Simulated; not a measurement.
## Ba$_{2}$HN: all-electron results

```yaml
crystal:
  lattice:
    - [2.01300, 1.16221, 6.83100]
    - [-2.01300, 1.16221, 6.83100]
    - [0.00000, -2.32441, 6.83100]
  atoms:
    - { symbol: Ba, position: [0.24004, 0.24004, 0.24004] }
    - { symbol: Ba, position: [0.75996, 0.75996, 0.75996] }
    - { symbol: H, position: [0.00000, 0.00000, 0.00000] }
    - { symbol: N, position: [0.50000, 0.50000, 0.50000] }
```

Atoms are numbered in the order listed.

The cell is a measured one (Crystallography Open Database entry 4030485); the temperature and pressure of the measurement aren't taken into account, and nothing was relaxed.

Spin–orbit coupling is left out, though it moves levels of the heavy atoms by tenths of an eV or more.

Levels of theory: DFT, PBEsol, all-electron LAPW, scalar-relativistic; DFT, PBEsol, PAW with the program's default frozen-core files, scalar-relativistic.

For LAPW: a Γ-centred 9×9×9 k mesh, Fermi–Dirac smearing of 0.01 eV, basis error target 1 meV/atom, no spin polarisation. PAW takes a cutoff of 420 eV at this cell (files made with PBE, cores remade for this functional). The runs share mesh, smearing and spin set-up. Values come from LAPW unless marked.

| Item | Value |
| --- | --- |
| Pressure at this cell | -1.87 GPa |
| Band gap | 1.00 eV, indirect from the line T (0.5, 0.5, 0.5)–H2 (0.814, 0.186, 0.5) to F (0.5, 0, 0.5) |
| Stress xx, yy, zz (compression positive) | -2.03, -2.03, -1.56 GPa |
| Largest force | 0.00417 Ha/bohr on Ba1 |
| Smallest direct gap on the path | 1.32 eV |
| Löwdin charges (with 0.80 e of the cell spilling out of the atomic basis, so their sizes and signs hang on that basis) | Ba1 1.55, H3 -0.63, N4 -1.66 e |
| Bader charges (from the PAW run) | Ba1 +1.24, H3 -0.74, N4 -1.74 e |
| Volume per atom | 23.97 Å³ |

Timing: of two timed runs behind this (inputs of 4 atoms), the shorter needed 48 s of wall time and the longer 2 min, on one thread of AMD EPYC 7R43 (Zen 3). Launch command: `dft run input.yaml --threads 1 --pin off --max-ram 4096MiB --backend cpu --events-out ev --progress --plain --runs-dir out`. The hosts were shared, so the times are rough. The program was a development build.
